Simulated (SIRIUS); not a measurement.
# Li2Se (Fm-3m) in SIRIUS: further runs

Runs on Li2Se. Level: PBEsol. Tasks: equation of state.

Everything below comes from runs of SIRIUS 7.12.0. Logs are shortened: lines on timing, memory, paths and dates and some standing lists are left out, and cuts for length are marked. The log counts tension as positive stress, the text compression.

**1. Starting point**

The structure is cubic, space group Fm-3m (No. 225). The conventional cell has a = 6.005 Å, b = 6.005 Å, c = 6.005 Å, α = 90.00°, β = 90.00°, γ = 90.00°. Se (site symmetry m-3m) has 8 Li at 2.60 Å as nearest neighbours. Li (site symmetry -43m) has 4 Se at 2.60 Å as nearest neighbours.

**2. Equation of state, PBEsol, 16.96 Å³/atom (volume scaled by 0.94)**

sirius.json reads:

```json
{
  "control": {
    "processing_unit": "cpu",
    "std_evp_solver_name": "lapack",
    "gen_evp_solver_name": "lapack",
    "verbosity": 2,
    "print_forces": false,
    "ortho_rf": true,
    "use_second_variation": true,
    "rmt_max": 3.0,
    "num_bands_to_print": 22,
    "save_wf": true
  },
  "parameters": {
    "electronic_structure_method": "full_potential_lapwlo",
    "xc_functionals": ["XC_GGA_X_PBE_SOL", "XC_GGA_C_PBE_SOL"],
    "core_relativity": "dirac",
    "valence_relativity": "iora",
    "num_fv_states": 22,
    "smearing": "fermi_dirac",
    "smearing_width": 0.0018374661,
    "pw_cutoff": 20,
    "gk_cutoff": 3.5,
    "lmax_apw": 10,
    "lmax_rho": 8,
    "lmax_pot": 8,
    "num_mag_dims": 0,
    "auto_rmt": 0,
    "ngridk": [8, 8, 8],
    "shiftk": [0, 0, 0],
    "num_dft_iter": 80,
    "energy_tol": 1e-07,
    "density_tol": 1e-05,
    "use_symmetry": true
  },
  "settings": {"tol_ne": 1e-10},
  "iterative_solver": {"type": "exact"},
  "mixer": {"type": "anderson", "beta": 0.5, "max_history": 8},
  "unit_cell": {
    "lattice_vectors": [[0.0, 5.5580762565, 5.5580762565], [5.5580762565, 0.0, 5.5580762565], [5.5580762565, 5.5580762565, 0.0]],
    "atom_types": ["Li", "Se"],
    "atom_files": {"Li": "Li.json", "Se": "Se.json"},
    "atoms": {"Li": [[0.75, 0.75, 0.75], [0.25, 0.25, 0.25]], "Se": [[0.0, 0.0, 0.0]]}
  }
}
```

Li.json reads:

```json
{
  "name": "lithium",
  "symbol": "Li",
  "number": 3,
  "mass": 6.941,
  "rmin": 1e-06,
  "rmt": 2.0,
  "nrmt": 800,
  "rinf": 22.46,
  "core": "",
  "valence": [
    {"basis": [{"enu": -0.14, "dme": 0, "n": 0, "auto": 0}, {"enu": -0.14, "dme": 1, "n": 0, "auto": 0}]},
    {"l": 0, "n": 1, "basis": [{"enu": -0.04, "dme": 0, "n": 0, "auto": 0}]},
    {"l": 1, "n": 2, "basis": [{"enu": -0.04, "dme": 0, "n": 0, "auto": 0}]},
    {"l": 2, "n": 3, "basis": [{"enu": -0.04, "dme": 0, "n": 0, "auto": 0}]},
    {"l": 3, "n": 4, "basis": [{"enu": -0.04, "dme": 0, "n": 0, "auto": 0}]}
  ],
  "lo": [
    {"l": 0, "basis": [{"enu": -0.04, "dme": 0, "n": 0, "auto": 0}, {"enu": -0.04, "dme": 1, "n": 0, "auto": 0}]},
    {
      "l": 0,
      "basis": [{"enu": -1.8127, "dme": 0, "n": 1, "auto": 1}, {"enu": -1.8127, "dme": 1, "n": 1, "auto": 1}]
    },
    {
      "l": 0,
      "basis": [{"enu": -1.8127, "dme": 1, "n": 1, "auto": 1}, {"enu": -0.04, "dme": 0, "n": 0, "auto": 0}]
    },
    {"l": 0, "basis": [{"enu": -0.04, "dme": 0, "n": 0, "auto": 0}, {"enu": 3.96, "dme": 0, "n": 0, "auto": 0}]},
    {"l": 1, "basis": [{"enu": -0.04, "dme": 0, "n": 0, "auto": 0}, {"enu": -0.04, "dme": 1, "n": 0, "auto": 0}]},
    {"l": 1, "basis": [{"enu": -0.04, "dme": 1, "n": 0, "auto": 0}, {"enu": -0.04, "dme": 2, "n": 0, "auto": 0}]},
    {"l": 1, "basis": [{"enu": -0.04, "dme": 0, "n": 0, "auto": 0}, {"enu": 3.41, "dme": 0, "n": 0, "auto": 0}]},
    {"l": 2, "basis": [{"enu": -0.04, "dme": 0, "n": 0, "auto": 0}, {"enu": -0.04, "dme": 1, "n": 0, "auto": 0}]},
    {"l": 2, "basis": [{"enu": -0.04, "dme": 1, "n": 0, "auto": 0}, {"enu": -0.04, "dme": 2, "n": 0, "auto": 0}]},
    {"l": 3, "basis": [{"enu": -0.04, "dme": 0, "n": 0, "auto": 0}, {"enu": -0.04, "dme": 1, "n": 0, "auto": 0}]}
  ],
  "free_atom": [... radial grid and density of the free atom, the start of the SCF ...]
}
```

Se.json reads:

```json
{
  "name": "selenium",
  "symbol": "Se",
  "number": 34,
  "mass": 78.96,
  "rmin": 1e-06,
  "rmt": 2.4,
  "nrmt": 800,
  "rinf": 13.6,
  "core": "1s2s2p3s",
  "valence": [
    {"basis": [{"enu": -0.14, "dme": 0, "n": 0, "auto": 0}, {"enu": -0.14, "dme": 1, "n": 0, "auto": 0}]},
    {"l": 0, "n": 1, "basis": [{"enu": -0.1883, "dme": 0, "n": 0, "auto": 0}]},
    {"l": 1, "n": 2, "basis": [{"enu": -0.04, "dme": 0, "n": 0, "auto": 0}]},
    {"l": 2, "n": 3, "basis": [{"enu": -0.04, "dme": 0, "n": 0, "auto": 0}]},
    {"l": 3, "n": 4, "basis": [{"enu": -0.04, "dme": 0, "n": 0, "auto": 0}]}
  ],
  "lo": [
    {
      "l": 0,
      "basis": [{"enu": -0.1883, "dme": 0, "n": 0, "auto": 0}, {"enu": -0.1883, "dme": 1, "n": 0, "auto": 0}]
    },
    {
      "l": 0,
      "basis": [{"enu": -0.1883, "dme": 1, "n": 0, "auto": 0}, {"enu": -0.1883, "dme": 2, "n": 0, "auto": 0}]
    },
    {
      "l": 0,
      "basis": [{"enu": -0.1883, "dme": 0, "n": 0, "auto": 0}, {"enu": 1.895, "dme": 0, "n": 0, "auto": 0}]
    },
    {"l": 1, "basis": [{"enu": -0.04, "dme": 0, "n": 0, "auto": 0}, {"enu": -0.04, "dme": 1, "n": 0, "auto": 0}]},
    {
      "l": 1,
      "basis": [{"enu": -5.4006, "dme": 0, "n": 3, "auto": 1}, {"enu": -5.4006, "dme": 1, "n": 3, "auto": 1}]
    },
    {
      "l": 1,
      "basis": [{"enu": -5.4006, "dme": 1, "n": 3, "auto": 1}, {"enu": -0.04, "dme": 0, "n": 0, "auto": 0}]
    },
    {
      "l": 1,
      "basis": [{"enu": -0.04, "dme": 0, "n": 0, "auto": 0}, {"enu": 3.1544, "dme": 0, "n": 0, "auto": 0}]
    },
    {"l": 2, "basis": [{"enu": -0.04, "dme": 0, "n": 0, "auto": 0}, {"enu": -0.04, "dme": 1, "n": 0, "auto": 0}]},
    {
      "l": 2,
      "basis": [{"enu": -1.7595, "dme": 0, "n": 3, "auto": 1}, {"enu": -1.7595, "dme": 1, "n": 3, "auto": 1}]
    },
    {
      "l": 2,
      "basis": [{"enu": -1.7595, "dme": 1, "n": 3, "auto": 1}, {"enu": -0.04, "dme": 0, "n": 0, "auto": 0}]
    },
    {
      "l": 2,
      "basis": [{"enu": -0.04, "dme": 0, "n": 0, "auto": 0}, {"enu": 3.5711, "dme": 0, "n": 0, "auto": 0}]
    },
    {"l": 3, "basis": [{"enu": -0.04, "dme": 0, "n": 0, "auto": 0}, {"enu": -0.04, "dme": 1, "n": 0, "auto": 0}]},
    {
      "l": 3,
      "basis": [{"enu": -0.04, "dme": 0, "n": 0, "auto": 0}, {"enu": 2.9808, "dme": 0, "n": 0, "auto": 0}]
    }
  ],
  "free_atom": [... radial grid and density of the free atom, the start of the SCF ...]
}
```

sirius_start.json reads:

```json
{
  "control": {
    "processing_unit": "cpu",
    "std_evp_solver_name": "lapack",
    "gen_evp_solver_name": "lapack",
    "verbosity": 1,
    "print_forces": false,
    "ortho_rf": true,
    "use_second_variation": true,
    "rmt_max": 3.0,
    "num_bands_to_print": 22,
    "save_wf": false
  },
  "parameters": {
    "electronic_structure_method": "full_potential_lapwlo",
    "xc_functionals": ["XC_LDA_X", "XC_LDA_C_PW"],
    "core_relativity": "dirac",
    "valence_relativity": "iora",
    "num_fv_states": 22,
    "smearing": "fermi_dirac",
    "smearing_width": 0.0055123983,
    "pw_cutoff": 20,
    "gk_cutoff": 2.8,
    "lmax_apw": 10,
    "lmax_rho": 8,
    "lmax_pot": 8,
    "num_mag_dims": 0,
    "auto_rmt": 0,
    "ngridk": [3, 3, 3],
    "shiftk": [0, 0, 0],
    "num_dft_iter": 30,
    "energy_tol": 0.01,
    "density_tol": 0.05,
    "use_symmetry": true
  },
  "settings": {"tol_ne": 1e-10},
  "iterative_solver": {"type": "exact"},
  "mixer": {"type": "anderson", "beta": 0.5, "max_history": 8},
  "unit_cell": {
    "lattice_vectors": [[0.0, 5.5580762565, 5.5580762565], [5.5580762565, 0.0, 5.5580762565], [5.5580762565, 5.5580762565, 0.0]],
    "atom_types": ["Li", "Se"],
    "atom_files": {"Li": "Li.json", "Se": "Se.json"},
    "atoms": {"Li": [[0.75, 0.75, 0.75], [0.25, 0.25, 0.25]], "Se": [[0.0, 0.0, 0.0]]}
  }
}
```

Potentials or basis: all-electron FP-LAPW, apw+lo standard.

Command:

```console
$ OMP_NUM_THREADS=1 sirius.scf --input=sirius_start.json --output=start.json
$ OMP_NUM_THREADS=1 sirius.scf --input=sirius.json --output=output.json --task=1
```

Log:

```text
[info] SIRIUS version : 7.12.0
[info] number of MPI ranks           : 1
[info] MPI grid                      : 1 1
[info] maximum number of OMP threads : 1
[fft] FFT context for density and potential
[fft] =====================================
[fft]   plane wave cutoff                     : 20
[fft]   grid size                             : 54 54 54   total : 157464
[fft]   grid limits                           : -26 27   -26 27   -26 27
[fft]   number of G-vectors within the cutoff : 46367
[fft]   number of G-shells                    : 1219
[fft] FFT context for coarse grid
[fft] =====================================
[fft]   plane wave cutoff                     : 7
[fft]   grid size                             : 20 20 20   total : 8000
[fft]   grid limits                           : -9 10   -9 10   -9 10
[fft]   number of G-vectors within the cutoff : 1989
[fft]   number of G-shells                    : 77
[unit cell] lattice vectors
[unit cell]   a1 :       0.0000000000      5.5580762565      5.5580762565
[unit cell]   a2 :       5.5580762565      0.0000000000      5.5580762565
[unit cell]   a3 :       5.5580762565      5.5580762565      0.0000000000
[unit cell] reciprocal lattice vectors
[unit cell]   b1 :      -0.5652302179      0.5652302179      0.5652302179
[unit cell]   b2 :       0.5652302179     -0.5652302179      0.5652302179
[unit cell]   b3 :       0.5652302179      0.5652302179     -0.5652302179
[unit cell] unit cell volume :       343.40253642 [a.u.^3]
[unit cell] 1/sqrt(omega)    :         0.05396327
[unit cell] MT volume        :       124.92647907 (36.38%)
[unit cell] IT volume        :       218.47605735 (63.62%)
[unit cell] number of atom types : 2
[unit cell] type id : 0 symbol : Li mt_radius :   2.000000 num_atoms : 2
[unit cell] type id : 1 symbol : Se mt_radius :   2.400000 num_atoms : 1
[unit cell] total number of atoms : 3
[unit cell] number of symmetry classes : 2
[unit cell] atom id  type id  class id             position                      vector_field
[unit cell] ------------------------------------------------------------------------------------------
[... 341 lines left out ...]
[diagonalize] ik:    4   -5.287886   -5.287886   -5.287886   -1.628952   -1.628912   -1.628912   -1.628735   -1.628735   -1.566493   -1.566463   -0.359035   -0.064139    0.030306    0.030306    0.245447    0.269417    0.269417    0.347380    0.485020    0.485020    0.525051    0.525051
[diagonalize] ...
[diagonalize] ik:   24   -5.287886   -5.287886   -5.287886   -1.628949   -1.628923   -1.628915   -1.628735   -1.628730   -1.566684   -1.566260   -0.357012   -0.035099   -0.006096    0.002056    0.198586    0.297984    0.328280    0.394958    0.433637    0.484661    0.562046    0.562845
[diagonalize] ik:   25   -5.287886   -5.287886   -5.287886   -1.628947   -1.628931   -1.628914   -1.628735   -1.628730   -1.566550   -1.566384   -0.354971   -0.038297   -0.017820   -0.002290    0.219107    0.308629    0.333036    0.401462    0.408587    0.469695    0.524165    0.584043
[diagonalize] ik:   26   -5.287886   -5.287886   -5.287886   -1.628936   -1.628935   -1.628914   -1.628736   -1.628732   -1.566529   -1.566409   -0.355681   -0.040465   -0.018934    0.006709    0.242382    0.281846    0.349580    0.387620    0.409298    0.411096    0.561305    0.583955
[diagonalize] ik:   27   -5.287886   -5.287886   -5.287886   -1.628953   -1.628918   -1.628914   -1.628734   -1.628729   -1.566621   -1.566308   -0.354354   -0.034168   -0.013837   -0.012055    0.184488    0.301814    0.367590    0.427119    0.450558    0.498768    0.500273    0.564451
[diagonalize] ik:   28   -5.287886   -5.287886   -5.287886   -1.628941   -1.628941   -1.628917   -1.628734   -1.628731   -1.566466   -1.566466   -0.354183   -0.023899   -0.023899   -0.020112    0.239558    0.289577    0.354078    0.354078    0.472489    0.472489    0.505294    0.573630
[generate_core_charge_density] atom class : 0
[generate_core_charge_density] atom class : 1
[generate_core_charge_density]   n,l,k : 1 0 1  energy :        -458.74812212
[generate_core_charge_density]   n,l,k : 2 0 1  energy :         -58.67570149
[generate_core_charge_density]   n,l,k : 2 1 1  energy :         -52.62012051
[generate_core_charge_density]   n,l,k : 2 1 2  energy :         -51.08701900
[generate_core_charge_density]   n,l,k : 3 0 1  energy :          -7.50532510
[find] Total energy                   :   -2443.62807509 (Ha),   -4887.25615018 (Ry)
[find] iteration : 1, RMS (target) : 6.7220e-02 (1.0000e-05) , energy difference (target) : -1.9106e-05 (1.0000e-07)
[find] Total energy                   :   -2443.62806307 (Ha),   -4887.25612615 (Ry)
[find] iteration : 2, RMS (target) : 4.7687e-03 (1.0000e-05) , energy difference (target) : 1.2014e-05 (1.0000e-07)
[find] Total energy                   :   -2443.62807342 (Ha),   -4887.25614683 (Ry)
[... 17 lines left out ...]
[find] valence_eval_sum               :     -54.92792924
[find] core_eval_sum                  :   -1359.37460386
[find] kinetic energy                 :    2500.51554321
[find] enuc                           :   -2955.73070036
[find] <rho|V^{XC}>                   :    -118.11376113
[find] <rho|E^{XC}>                   :     -90.06078039
[find] <mag|B^{XC}>                   :       0.00000000
[find] <rho|V^{H}>                    :   -3796.70431524
[find] smearing (-TS)                 :      -0.00000000
[find] SCF correction                 :       0.00002181
[find] Total energy                   :   -2443.62807336 (Ha),   -4887.25614671 (Ry)
[find] Free energy (E-TS)             :   -2443.62807336 (Ha),   -4887.25614671 (Ry)
[find] band gap (eV)                  :       2.78764625
[find] Efermi                         :       0.10889823
[find] iteration : 6, RMS (target) : 1.3052e-06 (1.0000e-05) , energy difference (target) : -2.9575e-08 (1.0000e-07)
[find] converged after 7 SCF iterations!
[find] Charges and magnetic moments
[find] --------------------------------------------------------------------------------
[find] atom      charge    core leakage
[find] --------------------------------------------------------------------------------
[find]    0    2.262982    0.000000e+00
[find]    1    2.262982    0.000000e+00
[find]    2   32.627092    2.756294e-06
[find] total core leakage    : 2.75629380e-06
[find] interstitial charge   : 2.846940
[find] total charge          : 39.999997
[find] Energy
[find] --------------------------------------------------------------------------------
[find] valence_eval_sum               :     -54.92792924
[find] core_eval_sum                  :   -1359.37460386
[find] kinetic energy                 :    2500.51554321
[find] enuc                           :   -2955.73070036
[find] <rho|V^{XC}>                   :    -118.11376113
[find] <rho|E^{XC}>                   :     -90.06078039
[find] <mag|B^{XC}>                   :       0.00000000
[find] <rho|V^{H}>                    :   -3796.70431524
[find] smearing (-TS)                 :      -0.00000000
[find] SCF correction                 :       0.00002181
[find] Total energy                   :   -2443.62807336 (Ha),   -4887.25614671 (Ry)
[find] Free energy (E-TS)             :   -2443.62807336 (Ha),   -4887.25614671 (Ry)
[find] band gap (eV)                  :       2.78764625
[find] Efermi                         :       0.10889823
```

Wall time 56 s (1 thread of Arm Neoverse V1, shared host); peak memory 0.49 GiB.

Results:

```
Free energy                                       : -66494.5073 eV
Band gap on the k mesh                            : 2.79 eV, indirect (least direct gap 3.50 eV)
All electrons inside the program's atomic spheres : Se 32.63; Li 2.26 (radii Li 2.0, Se 2.4 bohr)
```

**3. Equation of state, PBEsol, 17.32 Å³/atom (volume scaled by 0.96)**

sirius.json: that of step 2 with these lines changed.

```diff
@@ -39,3 +39,3 @@
   "unit_cell": {
-    "lattice_vectors": [[0.0, 5.5580762565, 5.5580762565], [5.5580762565, 0.0, 5.5580762565], [5.5580762565, 5.5580762565, 0.0]],
+    "lattice_vectors": [[0.0, 5.5972189283, 5.5972189283], [5.5972189283, 0.0, 5.5972189283], [5.5972189283, 5.5972189283, 0.0]],
     "atom_types": ["Li", "Se"],
```

Li.json is that of step 2.

Se.json is that of step 2.

sirius_start.json: that of step 2 with these lines changed.

```diff
@@ -39,3 +39,3 @@
   "unit_cell": {
-    "lattice_vectors": [[0.0, 5.5580762565, 5.5580762565], [5.5580762565, 0.0, 5.5580762565], [5.5580762565, 5.5580762565, 0.0]],
+    "lattice_vectors": [[0.0, 5.5972189283, 5.5972189283], [5.5972189283, 0.0, 5.5972189283], [5.5972189283, 5.5972189283, 0.0]],
     "atom_types": ["Li", "Se"],
```

Potentials or basis: all-electron FP-LAPW, apw+lo standard.

Command:

```console
$ OMP_NUM_THREADS=1 sirius.scf --input=sirius_start.json --output=start.json
$ OMP_NUM_THREADS=1 sirius.scf --input=sirius.json --output=output.json --task=1
```

It took 57 s on 1 thread of Arm Neoverse V1, shared host; peak memory 0.49 GiB.

It converged, with:

| Quantity | Value |
| --- | --- |
| Free energy | -66494.5126 eV |
| Band gap on the k mesh | 2.81 eV, indirect (least direct gap 3.41 eV) |
| All electrons inside the program's atomic spheres | Se 32.62; Li 2.25 (radii Li 2.0, Se 2.4 bohr) |

**4. Equation of state, PBEsol, 17.68 Å³/atom (volume scaled by 0.98)**

sirius.json: that of step 3 with these lines changed.

```diff
@@ -39,3 +39,3 @@
   "unit_cell": {
-    "lattice_vectors": [[0.0, 5.5972189283, 5.5972189283], [5.5972189283, 0.0, 5.5972189283], [5.5972189283, 5.5972189283, 0.0]],
+    "lattice_vectors": [[0.0, 5.6358216579, 5.6358216579], [5.6358216579, 0.0, 5.6358216579], [5.6358216579, 5.6358216579, 0.0]],
     "atom_types": ["Li", "Se"],
```

Li.json is that of step 3.

Se.json is that of step 3.

sirius_start.json: that of step 3 with these lines changed.

```diff
@@ -39,3 +39,3 @@
   "unit_cell": {
-    "lattice_vectors": [[0.0, 5.5972189283, 5.5972189283], [5.5972189283, 0.0, 5.5972189283], [5.5972189283, 5.5972189283, 0.0]],
+    "lattice_vectors": [[0.0, 5.6358216579, 5.6358216579], [5.6358216579, 0.0, 5.6358216579], [5.6358216579, 5.6358216579, 0.0]],
     "atom_types": ["Li", "Se"],
```

Command:

```console
$ OMP_NUM_THREADS=1 sirius.scf --input=sirius_start.json --output=start.json
$ OMP_NUM_THREADS=1 sirius.scf --input=sirius.json --output=output.json --task=1
```

Wall time 58 s (1 thread of Arm Neoverse V1, shared host); peak memory 0.5 GiB.

It converged, with:

```yaml
Free_energy: -66494.5126 eV
Band_gap_on_the_k_mesh: 2.83 eV, indirect (least direct gap 3.32 eV)
All_electrons_inside_the_program's_atomic_spheres: Se 32.60; Li 2.24 (radii Li 2.0, Se 2.4 bohr)
```

(Part 1 of 2 ends here.)
